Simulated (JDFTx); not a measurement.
# BeSe (F-43m) in JDFTx: reference runs

Aim: a first look at BeSe with PBEsol, on the cell as given.

All numbers are computed with JDFTx 1.7.0 (patched build); they aren't measurements. Logs are shortened: lines on timing, memory, paths and dates and some standing lists are left out, and cuts for length are marked. The log counts tension as positive stress, the text compression.

## Step 1: The structure

Symmetry: F-43m, No. 216, cubic system. Conventional cell: a = 5.070 Å, b = 5.070 Å, c = 5.070 Å, α = 90.00°, β = 90.00°, γ = 90.00°. Se (site symmetry -43m) has 4 Be at 2.20 Å as nearest neighbours. Around Be (site symmetry -43m) lie 4 Se at 2.20 Å.

## Step 2: Single point, PBEsol

BeSe.in reads:

```
lattice \
    0.0000000000     4.7904557259     4.7904557259 \
    4.7904557259     0.0000000000     4.7904557259 \
    4.7904557259     4.7904557259     0.0000000000
coords-type Lattice
ion Se     0.7500000000     0.7500000000     0.7500000000 1
ion Be     0.0000000000     0.0000000000     0.0000000000 1

ion-species pseudo/Se.upf
ion-species pseudo/Be.upf
elec-cutoff 44 352
elec-ex-corr gga-PBEsol
kpoint-folding 9 9 9
elec-smearing Fermi 0.0018374661
elec-n-bands 16
electronic-SCF nIterations 100 energyDiffThreshold 1e-09
electronic-minimize nIterations 30 energyDiffThreshold 1e-7
converge-empty-states yes
forces-output-coords Cartesian

dump-name run.$VAR
dump End Ecomponents EigStats BandEigs Kpoints Forces Stress
```

Potentials or basis: PseudoDojo-SR-PBEsol-0.4.1-standard with smoothed tails.

On the command line:

```console
$ jdftx -c 1 -i BeSe.in -o BeSe.out
```

Log:

```text
*************** JDFTx 1.7.0 (patched build) ***************

Input parsed successfully to the following command list (including defaults):
[... the input with its defaults ...]

---------- Setting up symmetries ----------

Found 48 point-group symmetries of the bravais lattice
Found 24 space-group symmetries with basis
Applied RMS atom displacement 0 bohrs to make symmetries exact.

---------- Initializing the Grid ----------
R =
[            0      4.79046      4.79046  ]
[      4.79046            0      4.79046  ]
[      4.79046      4.79046            0  ]
unit cell volume = 219.867
G =
[  -0.655802   0.655802   0.655802  ]
[   0.655802  -0.655802   0.655802  ]
[   0.655802   0.655802  -0.655802  ]
Minimum fftbox size, Smin = [  60  60  60  ]
Chosen fftbox size, S = [  60  60  60  ]

---------- Initializing tighter grid for wavefunction operations ----------
R =
[            0      4.79046      4.79046  ]
[      4.79046            0      4.79046  ]
[      4.79046      4.79046            0  ]
unit cell volume = 219.867
G =
[  -0.655802   0.655802   0.655802  ]
[   0.655802  -0.655802   0.655802  ]
[   0.655802   0.655802  -0.655802  ]
Minimum fftbox size, Smin = [  44  44  44  ]
Chosen fftbox size, S = [  48  48  48  ]

---------- Exchange Correlation functional ----------
Initalized PBEsol GGA exchange.
Initalized PBEsol GGA correlation.

---------- Setting up pseudopotentials ----------
Width of ionic core gaussian charges (only for fluid interactions / plotting) set to 0

Reading pseudopotential file 'pseudo/Se.upf':
  'Se' pseudopotential, 'PBESOL' functional
  Generated using ONCVPSP code by D. R. Hamann
  16 valence electrons, 3 orbitals, 6 projectors, 1001 radial grid points, with lMax = 2
    3D    l: 2   occupation: 10.0   eigenvalue: -1.952113
    4S    l: 0   occupation:  2.0   eigenvalue: -0.635470
    4P    l: 1   occupation:  4.0   eigenvalue: -0.239251
  Core radius for overlap checks: 1.83 bohrs.

Reading pseudopotential file 'pseudo/Be.upf':
  'Be' pseudopotential, 'PBESOL' functional
  Generated using ONCVPSP code by D. R. Hamann
  4 valence electrons, 2 orbitals, 4 projectors, 1001 radial grid points, with lMax = 1
    1S    l: 0   occupation:  2.0   eigenvalue: -3.875373
    2S    l: 0   occupation:  2.0   eigenvalue: -0.203711
  Core radius for overlap checks: 1.30 bohrs.

Initialized 2 species with 2 total atoms.

Folded 1 k-points by 9x9x9 to 729 k-points.

---------- Setting up k-points, bands, fillings ----------
Adding inversion symmetry to k-mesh for non-inversion-symmetric unit cell.
Reduced to 35 k-points under symmetry.
Computing the number of bands and number of electrons
Calculating initial fillings.
nElectrons:  20.000000   nBands: 16   nStates: 35

----- Setting up reduced wavefunction bases (one per k-point) -----
average nbasis = 3064.468 , ideal nbasis = 3065.021

---------- Setting up ewald sum ----------
Optimum gaussian width for ewald sums = 2.175742 bohr.
Real space sum over 1331 unit cells with max indices [  5  5  5  ]
Reciprocal space sum over 2197 terms with max indices [  6  6  6  ]

---------- Allocating electronic variables ----------
Initializing wave functions:  linear combination of atomic orbitals
Note: number of bands (16) exceeds available atomic orbitals (11)
Se pseudo-atom occupations:   s ( 2 )  p ( 4 )  d ( 10 )
Be pseudo-atom occupations:   s ( 2 2 )
	FillingsUpdate:  mu: +0.395897416  nElectrons: 20.000000
LCAOMinimize: Iter:   0  F: -125.1800417063030437  |grad|_K:  1.902e-03  alpha:  1.000e+00
	FillingsUpdate:  mu: +0.382475391  nElectrons: 20.000000
LCAOMinimize: Iter:   1  F: -125.1910797751662301  |grad|_K:  7.071e-05  alpha:  6.638e-01  linmin:  2.434e-03  cgtest: -1.975e-02
	FillingsUpdate:  mu: +0.382704704  nElectrons: 20.000000
LCAOMinimize: Iter:   2  F: -125.1911000264336025  |grad|_K:  2.227e-06  alpha:  9.040e-01  linmin: -7.864e-03  cgtest:  1.186e-01
LCAOMinimize: Encountered beta<0, resetting CG.
	FillingsUpdate:  mu: +0.382729185  nElectrons: 20.000000
LCAOMinimize: Iter:   3  F: -125.1911000418780020  |grad|_K:  3.154e-07  alpha:  6.952e-01  linmin: -5.283e-07  cgtest:  6.883e-05
	FillingsUpdate:  mu: +0.382727573  nElectrons: 20.000000
LCAOMinimize: Iter:   4  F: -125.1911000422944795  |grad|_K:  5.865e-09  alpha:  9.351e-01  linmin:  3.690e-03  cgtest: -5.293e-02
LCAOMinimize: Converged (|Delta F|<1.000000e-06 for 2 iters).

-------- Electronic minimization -----------
Will mix electronic density at each iteration.
	FillingsUpdate:  mu: +0.382727573  nElectrons: 20.000000
	FillingsUpdate:  mu: +0.343001841  nElectrons: 20.000000
SCF: Cycle:  0   F: -125.303460686430739   dF: -1.124e-01   |Residual|: 1.642e-01   |deigs|: 2.533e-01
	FillingsUpdate:  mu: +0.338047491  nElectrons: 20.000000
SCF: Cycle:  1   F: -125.337299789649251   dF: -3.384e-02   |Residual|: 5.872e-02   |deigs|: 4.031e-02
	FillingsUpdate:  mu: +0.337912138  nElectrons: 20.000000
SCF: Cycle:  2   F: -125.341067682569019   dF: -3.768e-03   |Residual|: 1.326e-02   |deigs|: 1.695e-02
	FillingsUpdate:  mu: +0.340184153  nElectrons: 20.000000
SCF: Cycle:  3   F: -125.341159524831212   dF: -9.184e-05   |Residual|: 2.456e-03   |deigs|: 5.404e-03
	FillingsUpdate:  mu: +0.340538131  nElectrons: 20.000000
SCF: Cycle:  4   F: -125.341161634924504   dF: -2.110e-06   |Residual|: 1.103e-03   |deigs|: 6.130e-04
	FillingsUpdate:  mu: +0.340659404  nElectrons: 20.000000
SCF: Cycle:  5   F: -125.341161960445319   dF: -3.255e-07   |Residual|: 1.457e-04   |deigs|: 1.112e-04
	FillingsUpdate:  mu: +0.340686533  nElectrons: 20.000000
SCF: Cycle:  6   F: -125.341162009016259   dF: -4.857e-08   |Residual|: 7.159e-05   |deigs|: 4.582e-05
	FillingsUpdate:  mu: +0.340693034  nElectrons: 20.000000
SCF: Cycle:  7   F: -125.341162023949167   dF: -1.493e-08   |Residual|: 1.214e-05   |deigs|: 1.936e-05
	FillingsUpdate:  mu: +0.340695312  nElectrons: 20.000000
SCF: Cycle:  8   F: -125.341162028822069   dF: -4.873e-09   |Residual|: 5.679e-06   |deigs|: 1.887e-05
	FillingsUpdate:  mu: +0.340694616  nElectrons: 20.000000
SCF: Cycle:  9   F: -125.341162030275100   dF: -1.453e-09   |Residual|: 1.935e-06   |deigs|: 4.209e-05
	FillingsUpdate:  mu: +0.340695051  nElectrons: 20.000000
SCF: Cycle: 10   F: -125.341162030824194   dF: -5.491e-10   |Residual|: 7.218e-07   |deigs|: 3.288e-05
	FillingsUpdate:  mu: +0.340695125  nElectrons: 20.000000
SCF: Cycle: 11   F: -125.341162030985828   dF: -1.616e-10   |Residual|: 2.837e-07   |deigs|: 2.472e-05
SCF: Converged (|Delta E|<1.000000e-09 for 2 iters).

Setting wave functions to eigenvectors of Hamiltonian
Converging empty states (this may take a while): |deigs|: 9.414e-04

# Stress tensor in Cartesian coordinates [Eh/a0^3]:
[ -0.000102624            0            0  ]
[            0 -0.000102624            0  ]
[            0            0 -0.000102624  ]

# Ionic positions in lattice coordinates:
ion Se   0.750000000000000   0.750000000000000   0.750000000000000 1
ion Be   0.000000000000000   0.000000000000000   0.000000000000000 1

# Forces in Cartesian coordinates:
force Se   0.000000000000000  -0.000000000000000   0.000000000000000 1
force Be  -0.000000000000000  -0.000000000000000   0.000000000000000 1

# Energy components:
   Eewald =      -70.4385117800540144
       EH =       38.1324863772383296
     Eloc =     -100.7426061655970102
      Enl =      -62.6364366691108643
      Exc =      -26.3840650499940672
 Exc_core =        9.7100871849855146
       KE =       87.0178840715463053
-------------------------------------
     Etot =     -125.3411620309858137
       TS =        0.0000000000000211
-------------------------------------
        F =     -125.3411620309858279

IonicMinimize: Iter:   0  F: -125.341162030985828  |grad|_K:       -nan
IonicMinimize: None of the convergence criteria satisfied after 0 iterations.

#--- Lowdin population analysis ---
# oxidation-state Se -1.019
# oxidation-state Be +1.353

Dumping 'run.eigStats' ...
	eMin: -3.331165 at state 0 ( [ +0.000000 +0.000000 +0.000000 ] spin 0 )
	HOMO: +0.295697 at state 0 ( [ +0.000000 +0.000000 +0.000000 ] spin 0 )
	mu  : +0.340695
	LUMO: +0.386805 at state 23 ( [ +0.000000 +0.444444 +0.444444 ] spin 0 )
	eMax: +0.867136 at state 23 ( [ +0.000000 +0.444444 +0.444444 ] spin 0 )
	HOMO-LUMO gap: +0.091108
	Optical gap  : +0.167070 at state 0 ( [ +0.000000 +0.000000 +0.000000 ] spin 0 )
Done!
[note: the Lowdin charges miss the electrons that lie outside the files' atomic orbitals]
[note: mu as printed may lie anywhere between the filled and the empty levels]
```

Run time: 92 s. Hardware: 1 thread of AMD EPYC 7R43 (Zen 3), shared host; peak memory 0.13 GiB.

Results:

- Free energy: -3410.7068 eV
- Pressure: 3.0 GPa
- Band gap on the k mesh: 2.48 eV, indirect (least direct gap 4.55 eV)

Caveat: an odd mesh through Γ misses points on the zone boundary, where band edges often lie.
